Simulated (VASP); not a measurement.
Input of a VASP 6.6.1 run:

INCAR

```
SYSTEM = Na2S
ALGO     = Fast           ! electronic algorithm
EDIFF    = 1E-6           ! SCF threshold, eV
ENCUT    = 520            ! plane-wave cutoff, eV
GGA      = PE             ! functional
ISIF     = 2              ! what is computed and relaxed
ISMEAR   = 0              ! smearing method
LASPH    = .True.         ! aspherical terms in the spheres
LCHARG   = .False.        ! write CHGCAR
LREAL    = .False.        ! projectors in reciprocal space
LWAVE    = .False.        ! write WAVECAR
NBANDS   = 29             ! bands
NELM     = 100            ! most SCF steps
PREC     = Accurate       ! precision mode
SIGMA    = 0.1            ! smearing width, eV
```

The input KPOINTS:

```
k-points
0
Gamma
  6 6 4
  0 0 0
```

Contents of POSCAR:

```
Na2S
1.0
    4.6635340366      0.0000000000      0.0000000000
   -2.3317670183      4.0387389471      0.0000000000
    0.0000000000      0.0000000000      6.6359800000
Na S
4 2
Direct
    0.3333333300      0.6666666700      0.7500000000
    0.6666666700      0.3333333300      0.2500000000
    0.0000000000      0.0000000000      0.5000000000
    0.0000000000      0.0000000000      0.0000000000
    0.3333333300      0.6666666700      0.2500000000
    0.6666666700      0.3333333300      0.7500000000
```

Potentials or basis: VASP PAW PBE potentials, release 64 (Na_pv, S).

Command:

```console
$ cat potpaw_PBE.64/Na_pv/POTCAR potpaw_PBE.64/S/POTCAR > POTCAR
$ mpirun -np 1 vasp_std > vasp.out
```

(1) What does it give for the pressure?

(2) Estimate the band gap on the k mesh.

Results:

(1) 0.0 GPa.

(2) 1.68 eV, direct.

Run time: the PBE single point behind this (6 atoms in its input) took 66 s of wall time on one MPI rank of Intel Xeon Platinum 8259CL (Skylake/Cascade Lake). The host was shared with other jobs.
